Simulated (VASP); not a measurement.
TiPd under changes of volume

One of the cells (15.363 Å³/atom); the others are scaled copies at fixed shape and fractional positions:

```
Pd Ti
1.0
     3.13212    0.00000    0.00000
     0.00000    3.13212    0.00000
     0.00000    0.00000    3.13212
Pd Ti
1 1
Direct
  0.00000 0.00000 0.00000
  0.50000 0.50000 0.50000
```

| Item | Value |
| --- | --- |
| Program | VASP 6.6.1 |
| Functional | PBEsol |
| Potentials or basis | VASP PAW PBE potentials, release 64 (Pd, Ti_sv) |
| Cutoff | 520 eV |
| k mesh | 8 × 8 × 8 |
| Occupations | fermi-dirac, width 0.05 eV |
| Spin | no spin polarisation |

```tsv
volume (Å³/atom)	energy over the lowest point (meV/atom)	pressure (GPa)
14.749	?	?
15.056	3.64	3.7
15.363	0.00	0.1
15.671	2.91	-3.2
15.978	11.69	-6.1
```

Question: What does the run at 14.749 Å³/atom give?

Answer: Energy over the lowest point 14.61 meV/atom; pressure 7.7 GPa.

Worked out: A Birch-Murnaghan fit of order 2 (a polynomial in V^(-2/3)) to the other rows has its minimum at 15.38 Å³/atom with B0 = V·E''(V) = 169 GPa. It gives 14.47 meV/atom at 14.749 Å³/atom, against the run's 14.61, and -dE/dV = 7.7 GPa, against 7.7.

Energies are extrapolated to zero smearing.

Caveats: the PAW data sets were made with another functional, which shifts forces and pressure a little.

Cost: 5 timed runs behind this (PBEsol equation of state; inputs of 2 atoms) took 36 to 44 s of wall time each (median 39 s), on one MPI rank of Intel Xeon Platinum 8259CL (Skylake/Cascade Lake). Launch command: `mpirun -np 1 vasp_std > vasp.out`. The hosts were shared with other jobs, which can slow a run.
